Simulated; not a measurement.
NaInSe2 (started from an entry of an open crystallographic database) was relaxed with 3 functionals in a PAW code, cell and atoms free, the symmetry of the start kept (meshes: PBE 8×8×8, r2SCAN 6×6×6, PBEsol 6×6×6). (Simulation; spin polarisation is off.)

The PBE result:
```
CELL_PARAMETERS angstrom
2.01896 1.16564 7.05922
-2.01896 1.16564 7.05922
0.00000 -2.33129 7.05922
ATOMIC_POSITIONS crystal
Na 0.50000 0.50000 0.50000
In 0.00000 0.00000 0.00000
Se 0.25979 0.25979 0.25979
Se 0.74021 0.74021 0.74021
```

It is trigonal, R-3m (No. 166); conventional cell a = 4.038 Å, c = 21.178 Å, 24.92 Å³ an atom. Na has 6 Se at 3.05 Å; In has 6 Se at 2.80 Å; Se has 3 In at 2.80 Å and 3 Na at 3.05 Å.

Question: Order the functionals by the relaxed volume, smallest first.
A. r2SCAN
B. PBE
C. PBEsol

Answer: C (23.78 Å³/atom), A (24.08 Å³/atom), B (24.92 Å³/atom).

Question: How does the cell change with r2SCAN?

Answer: a = 3.998 Å, c = 20.875 Å; the volume differs by -3.4 % from PBE's. Na is surrounded by 6 Se at 3.01 Å; In is surrounded by 6 Se at 2.78 Å; Se is surrounded by 3 In at 2.78 Å and 3 Na at 3.01 Å.

Question: How does the cell change with PBEsol?

Answer: a = 3.973 Å, c = 20.870 Å; the volume differs by -4.6 % from PBE's. Na is surrounded by 6 Se at 3.01 Å; In is surrounded by 6 Se at 2.76 Å; Se is surrounded by 3 In at 2.76 Å and 3 Na at 3.01 Å.

Question: Held at the r2SCAN cell, what mean stress does PBE find, and does its sign point to its own minimum?

Answer: Yes. PBE +1.65 GPa, and its relaxed volume is +3.5 % from r2SCAN's. Compression counts positive, so a positive stress asks for a larger cell.

Wall time of the runs with 4 atoms in the input: PBE band structure, 5.7 s; PBEsol relaxation, 16 s; PBE relaxation, 22 s; r2SCAN relaxation, 27 s. They ran on 2 threads (processor not recorded). Launch command: `dft run input.yaml --threads 2 --pin off --max-ram 2211MiB --backend cpu --events-out ev --progress --plain --runs-dir out`. The times give a sense of scale, and aren't a controlled comparison. The program was a development build.
